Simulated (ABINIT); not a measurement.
Runs of ABINIT 10.8.3 (patched build) on BeSe. Symmetry: F-43m, No. 216, cubic system. Conventional cell: a = 5.070 Å, b = 5.070 Å, c = 5.070 Å, α = 90.00°, β = 90.00°, γ = 90.00°. Se (site symmetry -43m) is surrounded by 4 Be at 2.20 Å. Be (site symmetry -43m) has 4 Se at 2.20 Å as nearest neighbours. 

| task | level | potentials or basis | cutoff (eV) | fine-grid cutoff | gap on the mesh (eV) | pressure (GPa) |
| --- | --- | --- | --- | --- | --- | --- |
| band structure | r2SCAN | JTH PAW PBE v2.0 | 626 | 1224.51 eV | (b) | 4.7 |
| band structure | LDA | JTH PAW LDA v2.0 | 517 | 1034.03 eV | 2.46 | 0.6 |
| band structure | PBEsol | JTH PAW PBE v2.0 | 517 | 1034.03 eV | 2.46 | 3.0 |
| band structure | PBE | JTH PAW PBE v2.0 | 517 | 1034.03 eV | (a) | 5.4 |
| band structure | TB-mBJ | JTH PAW LDA v2.0 | 626 | 1224.51 eV | 3.59 | - |

Alike in all rows: no spin polarisation; cell as given; k mesh 9 × 9 × 9; smearing fermi-dirac 0.05 eV.

Task: Estimate the missing entries.

Result: (a) 2.61; (b) 3.07.

Caveats: the mesh misses the band edges, which the band path finds closer together (some runs); the PAW data sets were made with another functional, which shifts forces and pressure a little (some runs); the constant c of TB-mBJ comes from the pseudo density here, which moves gaps by up to 0.3 eV between sets of potentials (some runs).

A k mesh can miss the band edges, and the runs leave out spin-orbit coupling on Se.

Wall times with 2 atoms in the input: LDA band structure, 26 s; PBE band structure, 29 s; PBEsol band structure, 31 s; r2SCAN band structure, 2.2 min; TB-mBJ band structure, 3.8 min. They ran on one thread of Arm Neoverse V2. Launch command: `abinit run.abi > log 2>&1`. This isn't a like-for-like benchmark. The hosts were shared with other jobs, which can slow a run.
